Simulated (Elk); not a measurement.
Band table of HgF

```
CELL_PARAMETERS angstrom
-1.83000 1.83000 5.45000
1.83000 -1.83000 5.45000
1.83000 1.83000 -5.45000
ATOMIC_POSITIONS crystal
Hg 0.11100 0.11100 0.00000
Hg 0.88900 0.88900 0.00000
F 0.32300 0.32300 0.00000
F 0.67700 0.67700 0.00000
```

The cell is entry 9008977 of the Crystallography Open Database, unrelaxed.

All numbers are LDA results (scalar-relativistic) from Elk 11.2.3 (with local patches), with a Γ-centred 10×10×10 k mesh, Fermi–Dirac smearing of 0.054 eV, R·Kmax = 7.5, lmax = 8, sphere radii Hg 2.17, F 1.55 bohr, no spin polarisation. Methods: all-electron APW+lo with Dirac cores.

Spin–orbit coupling is left out of the bands (the Dirac cores keep it), which matters for the heavy atoms. The Elk basis is close to the shipped one, so empty levels can be off by a tenth of an eV or more.

Path points, in fractions of the reciprocal vectors: Γ (0.000, 0.000, 0.000), X (0.000, 0.000, 0.500), P (0.250, 0.250, 0.250), N (0.000, 0.500, 0.000), M (0.500, 0.500, -0.500), S (0.278, 0.722, -0.278), S0 (-0.278, 0.278, 0.278). The distance column jumps between branches of the path. Levels in eV from the valence-band top; bands 7 to 28, counted from the lowest band of the run. The gap is 1.25 eV.

```
# k(1/Å) point b7 b8 b9 b10 b11 b12 b13 b14 b15 b16 b17 b18 b19 b20 b21 b22 b23 b24 b25 b26 b27 b28
0.000 Γ -20.72 -20.39 -6.74 -5.10 -5.10 -4.75 -4.46 -4.23 -4.23 -4.16 -3.87 -3.74 -3.56 -3.38 -2.31 -1.98 -1.98 -1.95 -1.95 3.38 5.87 9.81
0.116 - -20.71 -20.39 -6.73 -5.11 -5.10 -4.74 -4.48 -4.27 -4.22 -4.20 -3.86 -3.73 -3.57 -3.37 -2.48 -1.98 -1.96 -1.92 -1.74 3.41 5.91 9.54
0.231 - -20.70 -20.40 -6.72 -5.16 -5.12 -4.70 -4.52 -4.35 -4.31 -4.18 -3.84 -3.68 -3.60 -3.33 -2.64 -1.99 -1.96 -1.80 -1.37 3.51 6.03 8.93
0.347 - -20.68 -20.41 -6.70 -5.22 -5.15 -4.64 -4.58 -4.46 -4.42 -4.12 -3.84 -3.62 -3.62 -3.30 -2.66 -1.99 -1.96 -1.62 -1.01 3.67 6.21 8.23
0.462 - -20.64 -20.42 -6.68 -5.31 -5.17 -4.63 -4.59 -4.56 -4.45 -4.07 -3.86 -3.62 -3.56 -3.28 -2.60 -2.00 -1.97 -1.43 -0.71 3.86 6.37 7.55
0.578 - -20.61 -20.43 -6.66 -5.42 -5.20 -4.68 -4.66 -4.47 -4.45 -4.00 -3.86 -3.60 -3.50 -3.27 -2.50 -2.02 -1.99 -1.27 -0.48 4.05 6.35 6.93
0.694 - -20.58 -20.44 -6.64 -5.54 -5.23 -4.73 -4.67 -4.45 -4.36 -3.94 -3.82 -3.59 -3.43 -3.24 -2.39 -2.07 -2.02 -1.17 -0.32 4.19 6.12 6.40
0.809 - -20.55 -20.46 -6.62 -5.64 -5.26 -4.77 -4.65 -4.45 -4.24 -3.87 -3.76 -3.58 -3.37 -3.13 -2.31 -2.13 -2.06 -1.17 -0.23 4.25 5.87 5.97
0.925 - -20.53 -20.47 -6.60 -5.70 -5.28 -4.80 -4.61 -4.47 -4.12 -3.81 -3.70 -3.60 -3.30 -2.90 -2.27 -2.21 -2.11 -1.28 -0.20 4.21 5.64 5.69
1.040 - -20.51 -20.48 -6.59 -5.74 -5.29 -4.82 -4.57 -4.48 -4.02 -3.76 -3.66 -3.62 -3.24 -2.58 -2.27 -2.26 -2.14 -1.49 -0.19 4.13 5.42 5.58
1.156 - -20.50 -20.49 -6.58 -5.76 -5.30 -4.82 -4.56 -4.49 -3.96 -3.73 -3.65 -3.64 -3.20 -2.32 -2.26 -2.24 -2.17 -1.78 -0.19 4.07 5.32 5.53
1.214 X -20.50 -20.49 -6.58 -5.76 -5.30 -4.83 -4.55 -4.49 -3.95 -3.73 -3.64 -3.64 -3.19 -2.32 -2.26 -2.17 -2.15 -1.87 -0.19 4.06 5.30 5.52
1.262 - -20.50 -20.49 -6.58 -5.76 -5.32 -4.80 -4.61 -4.44 -3.95 -3.73 -3.69 -3.65 -3.15 -2.33 -2.26 -2.17 -2.15 -1.87 -0.19 4.06 5.31 5.52
1.358 - -20.50 -20.49 -6.57 -5.72 -5.43 -4.72 -4.64 -4.30 -3.95 -3.90 -3.73 -3.68 -2.95 -2.41 -2.23 -2.17 -2.15 -1.89 -0.18 4.04 5.34 5.49
1.454 - -20.50 -20.49 -6.56 -5.65 -5.55 -4.79 -4.42 -4.21 -4.16 -3.95 -3.73 -3.72 -2.73 -2.54 -2.21 -2.16 -2.16 -1.91 -0.18 4.01 5.39 5.44
1.502 P -20.50 -20.49 -6.56 -5.61 -5.61 -4.80 -4.29 -4.29 -4.19 -3.95 -3.73 -3.73 -2.63 -2.63 -2.21 -2.16 -2.16 -1.91 -0.18 4.01 5.42 5.42
1.559 - -20.50 -20.49 -6.56 -5.61 -5.60 -4.80 -4.32 -4.29 -4.17 -3.96 -3.73 -3.73 -2.66 -2.62 -2.27 -2.23 -2.08 -1.85 -0.17 4.01 5.40 5.45
1.674 - -20.50 -20.49 -6.57 -5.61 -5.57 -4.78 -4.41 -4.30 -4.12 -3.97 -3.77 -3.75 -2.81 -2.55 -2.48 -2.34 -1.90 -1.62 -0.13 3.97 5.29 5.72
1.788 - -20.50 -20.50 -6.57 -5.62 -5.52 -4.76 -4.52 -4.32 -4.19 -3.93 -3.83 -3.78 -3.00 -2.74 -2.41 -2.34 -1.75 -1.42 -0.07 3.90 5.12 6.24
1.903 - -20.50 -20.50 -6.57 -5.63 -5.45 -4.75 -4.65 -4.37 -4.31 -3.90 -3.89 -3.78 -3.14 -2.95 -2.29 -2.22 -1.64 -1.28 -0.02 3.79 4.93 6.93
2.017 - -20.51 -20.50 -6.58 -5.62 -5.37 -4.81 -4.76 -4.46 -4.40 -3.97 -3.89 -3.75 -3.22 -3.10 -2.23 -2.01 -1.57 -1.20 0.00 3.65 4.77 6.98
2.132 - -20.51 -20.51 -6.58 -5.61 -5.30 -4.97 -4.79 -4.56 -4.46 -4.02 -3.90 -3.70 -3.25 -3.21 -2.17 -1.78 -1.50 -1.19 0.00 3.49 4.67 6.69
2.246 - -20.51 -20.51 -6.58 -5.60 -5.24 -5.08 -4.81 -4.63 -4.48 -4.05 -3.93 -3.65 -3.29 -3.27 -2.13 -1.57 -1.46 -1.25 -0.01 3.37 4.62 6.49
2.360 N -20.51 -20.51 -6.58 -5.60 -5.21 -5.13 -4.82 -4.66 -4.49 -4.06 -3.94 -3.64 -3.32 -3.27 -2.11 -1.45 -1.44 -1.34 -0.01 3.33 4.60 6.42
2.474 - -20.55 -20.48 -6.59 -5.58 -5.20 -5.11 -4.80 -4.65 -4.48 -4.06 -3.93 -3.64 -3.34 -3.28 -2.14 -1.47 -1.44 -1.39 -0.07 3.40 4.62 6.61
2.587 - -20.58 -20.45 -6.61 -5.53 -5.19 -5.04 -4.74 -4.63 -4.45 -4.06 -3.93 -3.66 -3.39 -3.29 -2.21 -1.54 -1.52 -1.47 -0.23 3.50 4.81 7.02
2.700 - -20.62 -20.43 -6.63 -5.46 -5.18 -4.95 -4.66 -4.60 -4.41 -4.07 -3.94 -3.70 -3.43 -3.29 -2.34 -1.66 -1.62 -1.54 -0.48 3.51 5.30 7.31
2.813 - -20.65 -20.42 -6.66 -5.37 -5.16 -4.85 -4.58 -4.55 -4.36 -4.09 -3.97 -3.74 -3.46 -3.27 -2.51 -1.77 -1.72 -1.64 -0.79 3.47 5.94 7.29
2.926 - -20.68 -20.41 -6.69 -5.27 -5.13 -4.76 -4.55 -4.43 -4.31 -4.13 -3.97 -3.78 -3.48 -3.22 -2.65 -1.86 -1.81 -1.76 -1.12 3.43 6.22 7.62
3.040 - -20.70 -20.40 -6.71 -5.18 -5.12 -4.73 -4.52 -4.32 -4.25 -4.18 -3.92 -3.83 -3.49 -3.23 -2.65 -1.91 -1.89 -1.86 -1.46 3.40 6.09 8.47
3.153 - -20.72 -20.39 -6.73 -5.12 -5.10 -4.74 -4.48 -4.25 -4.22 -4.19 -3.86 -3.81 -3.52 -3.33 -2.47 -1.96 -1.95 -1.94 -1.78 3.39 5.93 9.37
3.266 Γ -20.72 -20.39 -6.74 -5.10 -5.10 -4.75 -4.46 -4.23 -4.23 -4.16 -3.87 -3.74 -3.56 -3.38 -2.31 -1.98 -1.98 -1.95 -1.95 3.38 5.87 9.81
3.381 - -20.72 -20.39 -6.72 -5.14 -5.14 -4.76 -4.45 -4.16 -4.16 -4.16 -4.14 -3.88 -3.55 -2.99 -2.27 -2.01 -2.01 -1.96 -1.96 3.15 6.10 9.82
3.497 - -20.72 -20.39 -6.67 -5.23 -5.23 -4.78 -4.52 -4.43 -4.15 -3.99 -3.99 -3.89 -3.73 -2.40 -2.15 -2.11 -2.11 -1.96 -1.96 2.63 6.62 9.86
3.612 - -20.71 -20.40 -6.60 -5.31 -5.31 -4.80 -4.75 -4.40 -4.14 -3.97 -3.90 -3.79 -3.79 -2.25 -2.25 -2.15 -1.96 -1.96 -1.66 2.03 7.20 9.90
3.727 - -20.71 -20.40 -6.56 -5.37 -5.37 -4.84 -4.82 -4.39 -4.18 -4.13 -3.91 -3.61 -3.61 -2.39 -2.39 -2.09 -1.95 -1.95 -1.12 1.49 7.68 9.94
3.842 M -20.71 -20.40 -6.55 -5.39 -5.39 -4.85 -4.83 -4.38 -4.27 -4.12 -3.92 -3.53 -3.53 -2.45 -2.45 -2.06 -1.95 -1.95 -0.87 1.25 7.88 9.95
3.960 - -20.70 -20.40 -6.55 -5.42 -5.39 -4.84 -4.82 -4.37 -4.24 -4.16 -3.95 -3.53 -3.53 -2.44 -2.40 -2.39 -1.91 -1.63 -0.86 1.30 7.90 9.45
4.077 - -20.68 -20.41 -6.55 -5.48 -5.38 -4.80 -4.79 -4.35 -4.26 -4.15 -4.05 -3.56 -3.53 -2.73 -2.39 -2.27 -1.82 -1.32 -0.84 1.48 7.77 8.70
4.194 - -20.66 -20.42 -6.56 -5.55 -5.36 -4.81 -4.73 -4.38 -4.33 -4.17 -4.01 -3.62 -3.54 -2.99 -2.33 -2.10 -1.70 -1.10 -0.80 1.78 6.96 8.62
4.311 - -20.63 -20.43 -6.57 -5.61 -5.34 -4.83 -4.66 -4.50 -4.34 -4.31 -3.85 -3.70 -3.55 -3.11 -2.26 -1.91 -1.58 -0.99 -0.70 2.21 5.93 8.84
4.428 - -20.59 -20.45 -6.57 -5.65 -5.31 -4.87 -4.63 -4.60 -4.42 -4.35 -3.76 -3.70 -3.56 -3.14 -2.20 -1.74 -1.48 -0.97 -0.53 2.73 4.97 8.64
4.545 - -20.55 -20.47 -6.58 -5.65 -5.28 -4.91 -4.69 -4.67 -4.52 -4.30 -3.78 -3.58 -3.58 -3.14 -2.20 -1.60 -1.41 -1.02 -0.30 3.31 4.19 7.78
4.604 S -20.54 -20.49 -6.59 -5.64 -5.26 -4.93 -4.73 -4.69 -4.55 -4.25 -3.78 -3.59 -3.54 -3.13 -2.22 -1.55 -1.39 -1.06 -0.18 3.60 3.90 7.44
5.212 S0 -20.54 -20.49 -6.59 -5.64 -5.26 -4.93 -4.73 -4.69 -4.55 -4.25 -3.78 -3.59 -3.54 -3.13 -2.22 -1.55 -1.39 -1.06 -0.18 3.60 3.90 7.44
5.324 - -20.52 -20.50 -6.61 -5.59 -5.22 -4.94 -4.80 -4.71 -4.59 -4.15 -3.78 -3.62 -3.50 -3.13 -2.30 -1.48 -1.39 -1.18 -0.03 3.63 4.06 7.06
5.437 - -20.56 -20.47 -6.62 -5.52 -5.18 -4.93 -4.84 -4.70 -4.60 -4.06 -3.78 -3.65 -3.51 -3.14 -2.42 -1.47 -1.43 -1.33 -0.07 3.78 4.25 7.14
5.549 - -20.59 -20.45 -6.65 -5.44 -5.15 -4.87 -4.83 -4.65 -4.58 -3.99 -3.78 -3.68 -3.55 -3.17 -2.57 -1.51 -1.50 -1.48 -0.28 4.17 4.32 7.70
5.662 - -20.63 -20.43 -6.67 -5.35 -5.12 -4.80 -4.78 -4.57 -4.52 -4.01 -3.75 -3.72 -3.60 -3.21 -2.71 -1.62 -1.60 -1.58 -0.58 3.97 5.07 7.48
5.774 - -20.66 -20.41 -6.69 -5.27 -5.11 -4.74 -4.69 -4.46 -4.45 -4.08 -3.76 -3.68 -3.64 -3.26 -2.78 -1.75 -1.71 -1.69 -0.92 3.76 5.77 7.40
5.886 - -20.69 -20.40 -6.71 -5.20 -5.10 -4.72 -4.59 -4.37 -4.34 -4.15 -3.80 -3.68 -3.63 -3.30 -2.76 -1.85 -1.82 -1.81 -1.26 3.58 6.01 7.94
5.999 - -20.71 -20.39 -6.73 -5.14 -5.10 -4.73 -4.51 -4.29 -4.23 -4.21 -3.84 -3.71 -3.59 -3.35 -2.60 -1.92 -1.91 -1.90 -1.61 3.45 5.95 8.87
6.111 - -20.72 -20.39 -6.73 -5.10 -5.10 -4.74 -4.47 -4.24 -4.23 -4.17 -3.87 -3.74 -3.57 -3.38 -2.37 -1.97 -1.95 -1.95 -1.91 3.39 5.88 9.67
6.167 Γ -20.72 -20.39 -6.74 -5.10 -5.10 -4.75 -4.46 -4.23 -4.23 -4.16 -3.87 -3.74 -3.56 -3.38 -2.31 -1.98 -1.98 -1.95 -1.95 3.38 5.87 9.81
```

Timing: the Elk run behind this (4 atoms in its input) took 7.4 min of wall time on one thread of Arm Neoverse N1. Launch command: `OMP_NUM_THREADS=1 elk`. The host was shared with other jobs, which can slow a run.
